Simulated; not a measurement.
**TaN: LAPW beside PAW**

The same cell of TaN is computed with LAPW, all electrons, frozen-core PAW and datasets made for this crystal, to set the results side by side.

Method: DFT r²SCAN, scalar-relativistic.

### Step 1. Starting point

The structure is hexagonal, space group P6_3/mmc (No. 194). Conventional cell: a = 2.922 Å, b = 2.922 Å, c = 5.917 Å, α = 90.00°, β = 90.00°, γ = 120.00°. Around Ta (site symmetry -3m) lie 6 N at 2.24 Å. N (site symmetry -6m2) is surrounded by 6 Ta at 2.24 Å.

Structure file:

```
Ta N
1.0
     2.92177    0.00000    0.00000
    -1.46088    2.53033    0.00000
     0.00000    0.00000    5.91652
Ta N
2 2
Cartesian
  0.0000 0.0000 0.0000
  0.0000 0.0000 2.9583
  1.4609 0.8434 4.4374
  0.0000 1.6869 1.4791
```

Structure from a Materials Project entry, not relaxed further.

Atoms are numbered in the order of the input: Ta1, Ta2, N3, N4.

### Step 2. LAPW, all electrons

File input.yaml:

```yaml
crystal:
  lattice:
    - [2.9217699809, 0.0, 0.0]
    - [-1.4608849905, 2.5303270275, 0.0]
    - [0.0, 0.0, 5.916515]
  atoms:
    - { symbol: Ta, position: [0.0, 0.0, 0.0] }
    - { symbol: Ta, position: [0.0, 0.0, 0.5] }
    - { symbol: "N", position: [0.6666666667, 0.3333333333, 0.75] }
    - { symbol: "N", position: [0.3333333333, 0.6666666667, 0.25] }
kpoints:
  mp_grid: { grid: [13, 13, 6] }
  band_path:
    path:
      - [0.0, 0.0, 0.0]
      - [0.5, 0.0, 0.0]
      - [0.3333333333, 0.3333333333, 0.0]
      - [0.0, 0.0, 0.0]
      - [0.0, 0.0, 0.5]
      - [0.5, 0.0, 0.5]
      - [0.3333333333, 0.3333333333, 0.5]
      - [0.0, 0.0, 0.5]
      - [0.5, 0.0, 0.5]
    npoints: 14
scf:
  occupations: { method: fermi_dirac, width: 0.03 }
hamiltonian:
  xc: r2scan
  pseudopotentials: { kind: all_electron, lapw: { basis_error: 0.001 } }
output:
  forces: true
  stress: true
  eigenvalues: true
  populations: true
  dos: { projected: true, de: 0.2, e_range: [-14, 8] }
```

On the command line:

```sh
dft run input.yaml --threads 1 --pin off --max-ram 4096MiB --backend cpu --events-out ev --progress --plain --runs-dir out
```

The program printed, shortened:

```text
Ta: projections on atomic orbitals take those of the free atom 1s2 2s2 2p6 3s2 3p6 3d10 4s2 4p6 4d10 4f14 5s2 5p6 5d3 6s2, of charge +0.00 (hamiltonian.pseudopotentials.projection_atoms)
N: projections on atomic orbitals take those of the free atom 1s2 2s2 2p3, of charge +0.00 (hamiltonian.pseudopotentials.projection_atoms)
LAPW: plane waves up to 9.498 Å⁻¹, error target 1.0e-3 eV per atom; small_component_spin mean_spin; N in spheres of 0.953 Å, 7 of its electrons in bands, Dirac shells []; Ta in spheres of 1.290 Å, 43 of its electrons in bands, Dirac shells []
[...]
Pseudopotentials: kind: all_electron
Pseudopotential: Ta, LAPW, valence charge 43, Koelling and Harmon's equation, gaussian nucleus
Pseudopotential: N, LAPW, valence charge 7, Koelling and Harmon's equation, gaussian nucleus
Functional definition: r2SCAN
[...]
Crystal: 4 atoms, lattice volume = 43.741 Å³
Basis set: ecut = 343.6852915675007 eV, 623 PW (Γ), exchange–correlation at level 3
Bands: 60, of which v1, the nominal top of the filled ones, is band 50 counted from 1 (49 counted from 0)
Symmetry: 24 space group operations
Space group: P63/mmc (ITA 194), of the structure as read, at distance tolerance 3.5e-5 Å
k-points: 84 of 1014
[...]
SCF iter   1: F=—  HF=-852219.456457 eV  |F-HF|=—  |Δ(HF+E_count)|=         —  Δρ=1.11e-1  dr2=6.63e0  dr2_τ=5.38e0  ethr=6.63e-3  ⟨swp⟩=2.0  Hψ=31869  notcnv=0
[...]
the basis was enlarged: its passes take 5.2 MiB over the memory plan, 1 of 1 planned eigensolver slots
[...]
SCF iter  11: F=-852217.376131 eV  HF=-852217.376131 eV  |F-HF|=2.33e-10  |Δ(HF+E_count)|=   1.83e-8  Δρ=3.28e-6  dr2=5.42e-9  dr2_τ=1.37e-8  ethr=7.72e-11  ⟨swp⟩=3.0  Hψ=15836  notcnv=0
[...]
NSCF: frozen V_eff on 113 k-points
SCF converged after 11 iterations
Free energy (F): -852217.376131 eV
[...]
E sigma→0 (E₀):  -852217.374549 eV
Entropy (-TS):   -0.003163 eV (-0.791 meV/atom)
Fermi energy:    25.056809 eV
[...]
--- Forces (eV/Å), atoms counted from 1 ---
  atom   1  Ta     0.00000000     0.00000000     0.00000000
  atom   2  Ta     0.00000000     0.00000000     0.00000000
  atom   3  N      0.00000000    -0.00000000     0.00000000
  atom   4  N     -0.00000000     0.00000000    -0.00000000
[...]
--- Stress (GPa, compression-positive) ---
       -6.264007      -0.000000      -0.000000
       -0.000000      -6.264007      -0.000000
       -0.000000      -0.000000      -5.079845
  P = ⅓ Tr σ = -5.8693 GPa (-58.693 kbar)
--- Band table (eV; the first three rows and the last of 84) ---
[...]
--- Löwdin populations: 4 sites ---
  site symbol       q [e]
     0     Ta     72.1959
     1     Ta     72.1959
     2      N      7.7353
     3      N      7.7353
  spilling = 0.000860 (of n_electrons = 160.000000)
```

Run time: 72 s. Hardware: 1 thread, shared host.

Result: pressure -5.87 GPa; no gap.

Levels at the path's labelled points, in eV from the Fermi level:

```tsv
point	band 47	band 48	band 49	band 50	band 51	band 52	band 53
Γ	-3.73	-2.21	-2.21	-0.22	-0.22	0.59	0.59
M	-4.46	-3.83	-3.05	-2.21	3.00	4.09	4.90
K	-6.24	-4.15	0.18	0.18	0.93	0.93	2.05
Γ	-3.73	-2.21	-2.21	-0.22	-0.22	0.59	0.59
A	-4.09	-4.09	-0.71	-0.71	0.99	0.99	0.99
L	-4.59	-4.59	-2.32	-2.32	4.00	4.00	4.85
H	-5.97	-5.97	-0.50	-0.50	2.74	2.74	3.17
A	-4.09	-4.09	-0.71	-0.71	0.99	0.99	0.99
L	-4.59	-4.59	-2.32	-2.32	4.00	4.00	4.85
```

States per cell, counted by energy window (eV from the Fermi level, on a grid of 0.20 eV):

```tsv
from	to	total	Ta 5d	N 2p
-10	-9	0.03	0.01	0.01
-9	-8	0.68	0.22	0.35
-8	-7	2.51	0.79	1.40
-7	-6	2.12	0.67	1.31
-6	-5	2.75	0.80	1.81
-5	-4	2.99	0.82	2.06
-4	-3	0.92	0.31	0.58
-3	-2	0.99	0.61	0.33
-2	-1	1.74	1.40	0.26
-1	0	1.17	1.01	0.12
0	1	1.29	1.01	0.22
1	2	1.61	1.28	0.23
2	3	1.72	1.37	0.22
3	4	1.69	1.34	0.15
4	5	3.82	2.88	0.39
```

### Step 3. Frozen-core PAW

input.yaml, as its differences from that of step 2:

```diff
@@ -28,3 +28,3 @@
   xc: r2scan
-  pseudopotentials: { kind: all_electron, lapw: { basis_error: 0.001 } }
+  pseudopotentials: { kind: paw }
 output:
@@ -33,3 +33,9 @@
   eigenvalues: true
+  efg: { contact_densities: true }
   populations: true
+  bader: true
   dos: { projected: true, de: 0.2, e_range: [-14, 8] }
+  write_density: true
+  write_potential: true
+  elf: true
+  volumetric_format: npy
```

On the command line:

```sh
dft run input.yaml --threads 1 --pin off --max-ram 4096MiB --backend cpu --events-out ev --progress --plain --runs-dir out
```

The program printed, shortened:

```text
Ta: output.efg is read without spin–orbit coupling, which moves field gradients at and beside such atoms by some per cent and up to a factor of two; PAW files take it under magnetization.noncollinear and magnetization.spin_orbit
[...]
Pseudopotentials: kind: paw
Pseudopotential: Ta, paw, valence charge 13, recommended cutoff 500 eV (meta_gga)
Pseudopotential: N, paw, valence charge 5, recommended cutoff 500 eV (meta_gga)
Functional definition: r2SCAN
[...]
Crystal: 4 atoms, lattice volume = 43.741 Å³
Basis set: ecut = 500 eV, 1113 PW (Γ), exchange–correlation on 96×96×180 points (64 copies of the dense FFT grid, shifted against one another)
Bands: 22, of which v1, the nominal top of the filled ones, is band 18 counted from 1 (17 counted from 0)
Symmetry: 24 space group operations
Space group: P63/mmc (ITA 194), of the structure as read, at distance tolerance 3.5e-5 Å
[...]
  atom   2  Ta V_zz =    -9.105504   η = 0.0000   by run symmetry: allowed
            electrostatic potential = -14500.595004 V   contact ρ = 8150653.677271 e/Å³
  atom   3  N  V_zz =    +1.514323   η = 0.0000   by run symmetry: allowed
            electrostatic potential = -529.023437 V   contact ρ = 1411.046369 e/Å³
  atom   4  N  V_zz =    +1.514323   η = 0.0000   by run symmetry: allowed
            electrostatic potential = -529.023437 V   contact ρ = 1411.046369 e/Å³
--- Band table (eV; the first three rows and the last of 84) ---
[... band rows left out ...]
[...]
--- Löwdin populations: 4 sites ---
  site symbol       q [e]
     0     Ta     12.1870
     1     Ta     12.1870
     2      N      5.7387
     3      N      5.7387
  spilling = 0.004130 (of n_electrons = 36.000000)
--- Bader charges: 4 sites ---
  site symbol  charge [e]  shift [e]
     0     Ta      1.7264     0.0019
     1     Ta      1.7264     0.0019
     2      N     -1.7264     0.0019
     3      N     -1.7264     0.0019
  estimated error of the sums over rays = 4.2e-4 e
```

It took 38 s on 1 thread, shared host.

This run gives: pressure -5.95 GPa; no gap; Vzz Ta1 -9.11 (η = 0.00), N3 1.51 (η = 0.00) (10²¹ V/m²).

```tsv
atom	Bader charge (e)	basin volume (Å³)
Ta1	+1.73	11.55
N3	-1.73	10.32
```

Density in a lattice plane of the grid's cell (edges 2.92 and 5.92 Å, at 0.000 of the third edge), which holds Ta.

Ten even steps from '0' (0.26 e/Å³) to '9' (4.32 e/Å³):
```
998300000389
864100000146
210000000001
000000000000
000000000000
000000000000
210000000001
864100000146
998300000389
699510001599
998300000389
864100000146
210000000001
000000000000
000000000000
000000000000
210000000001
864100000146
998300000389
699510001599
```
Columns run along the first of these edges and rows up along the second, over one cell in 12 and 20 even steps from the bottom left corner. Atoms in the plane (fractional): Ta at (0.00, 0.00), Ta at (0.00, 0.50).

ELF in the same plane.

Values, 12 rows by 6 columns:
```
0.67 0.64 0.16 0.29 0.16 0.64
0.30 0.15 0.36 0.58 0.36 0.15
0.21 0.28 0.60 0.71 0.60 0.28
0.30 0.15 0.36 0.58 0.36 0.15
0.67 0.64 0.16 0.29 0.16 0.64
0.00 0.64 0.31 0.25 0.31 0.64
0.67 0.64 0.16 0.29 0.16 0.64
0.30 0.15 0.36 0.58 0.36 0.15
0.21 0.28 0.60 0.71 0.60 0.28
0.30 0.15 0.36 0.58 0.36 0.15
0.67 0.64 0.16 0.29 0.16 0.64
0.00 0.64 0.31 0.25 0.31 0.64
```
Columns run along the first of these edges and rows up along the second, over one cell in 6 and 12 even steps from the bottom left corner. Atoms in the plane (fractional): Ta at (0.00, 0.00), Ta at (0.00, 0.50).

Both are smooth fields of the valence electrons: close to the nuclei they are not physical.

Outside the cores ELF peaks at 0.84 in the shell around N, 0.7 Å from N; 0.45 between the atoms, 1.7 Å from N.

### Step 4. Datasets made for this crystal

input.yaml, as its differences from that of step 3:

```diff
@@ -23,3 +23,3 @@
       - [0.5, 0.0, 0.5]
-    npoints: 14
+    npoints: 8
 scf:
@@ -28,3 +28,3 @@
   xc: r2scan
-  pseudopotentials: { kind: paw }
+  pseudopotentials: { kind: all_electron, datasets: crystal }
 output:
@@ -34,8 +34 @@
   efg: { contact_densities: true }
-  populations: true
-  bader: true
-  dos: { projected: true, de: 0.2, e_range: [-14, 8] }
-  write_density: true
-  write_potential: true
-  elf: true
-  volumetric_format: npy
```

On the command line:

```sh
dft run input.yaml --threads 1 --pin off --max-ram 4096MiB --backend cpu --events-out ev --progress --plain --runs-dir out
```

The program printed, shortened:

```text
[...]
band count auto-derived: 43 (N_el = 64.0; filled up to band 32; 39 by the electrons, moments and atoms)
Ta: output.efg is read without spin–orbit coupling, which moves field gradients at and beside such atoms by some per cent and up to a factor of two; PAW files take it under magnetization.noncollinear and magnetization.spin_orbit
[...]
Pseudopotentials: kind: all_electron
Pseudopotential: Ta, paw, valence charge 27, recommended cutoff 460 eV (normal), Koelling and Harmon's equation, gaussian nucleus
Pseudopotential: N, paw, valence charge 5, recommended cutoff 460 eV (normal), Koelling and Harmon's equation, gaussian nucleus
Functional definition: r2SCAN
[...]
Crystal: 4 atoms, lattice volume = 43.741 Å³
Basis set: ecut = 460 eV, 969 PW (Γ), exchange–correlation on 90×90×180 points (27 copies of the dense FFT grid, shifted against one another)
[...]
--- Stress (GPa, compression-positive) ---
       -6.250880      -0.000000      -0.000000
       -0.000000      -6.250880      -0.000000
       -0.000000      -0.000000      -5.074279
  P = ⅓ Tr σ = -5.8587 GPa (-58.587 kbar)
--- PAW observables at the nuclei: V_zz in 10²¹ V/m², potentials from the cell's mean, atoms counted from 1 ---
  atom   1  Ta V_zz =    -8.513965   η = 0.0000   by run symmetry: allowed
            electrostatic potential = -14500.493042 V   contact ρ = 8134280.610213 e/Å³
  atom   2  Ta V_zz =    -8.513965   η = 0.0000   by run symmetry: allowed
            electrostatic potential = -14500.493042 V   contact ρ = 8134280.610213 e/Å³
  atom   3  N  V_zz =    +1.487792   η = 0.0000   by run symmetry: allowed
            electrostatic potential = -529.405637 V   contact ρ = 1411.106216 e/Å³
  atom   4  N  V_zz =    +1.487792   η = 0.0000   by run symmetry: allowed
            electrostatic potential = -529.405637 V   contact ρ = 1411.106216 e/Å³
--- Band table (eV; the first three rows and the last of 84) ---
[...]
```

It took 77 s on 1 thread, shared host.

This run gives: pressure -5.86 GPa; no gap; Vzz Ta1 -8.51 (η = 0.00), N3 1.49 (η = 0.00) (10²¹ V/m²).

```tsv
atom	contact density (e/Å³)
Ta1	8134281
N3	1411.106
```

### Step 5. Side by side

| method | pressure (GPa) | Vzz Ta1 (10²¹ V/m²) | Vzz N3 (10²¹ V/m²) | SCF cycles, all passes |
| --- | --- | --- | --- | --- |
| LAPW | -5.87 | – | – | 11 |
| PAW | -5.95 | -9.11 | 1.51 | 8 |
| crystal datasets | -5.86 | -8.51 | 1.49 | 12 |

### Step 6. Results

| quantity | value |
| --- | --- |
| pressure | LAPW -5.87, PAW -5.95, crystal datasets -5.86 GPa |
| gap (LAPW) | none |
| Bader charges (PAW) | Ta1 +1.73, N3 -1.73 e |
| highest ELF (PAW) | 0.84, 0.68 Å from N |

**Reading.** The pressure of -5.9 GPa pushes the cell to shrink, with the atoms held in place. There is no gap at this level; the crystal is a metal here. Within 0.3 eV of the Fermi level the largest projected share is Ta 5d (85 %). The projection holds only the free atom's occupied shells (Ta 6s, Ta 5d, N 2s, N 2p in this range). The field gradient at Ta1, the largest by crystal datasets, is -9.11 by PAW and -8.51 by crystal datasets (10²¹ V/m²); frozen cores can miss part of the core's response. Spin–orbit coupling is left out, which moves gradients at and beside heavy atoms by some per cent and at worst by a factor of two. PAW lies -0.09 GPa from LAPW in pressure. The price, with the outputs that each input asks for: 72 s for LAPW against 38 s for PAW, about 1.9 to one. Spin-orbit coupling is left out, though the cell holds Ta; in elements this heavy it can shift bands and gaps by tenths of an eV.
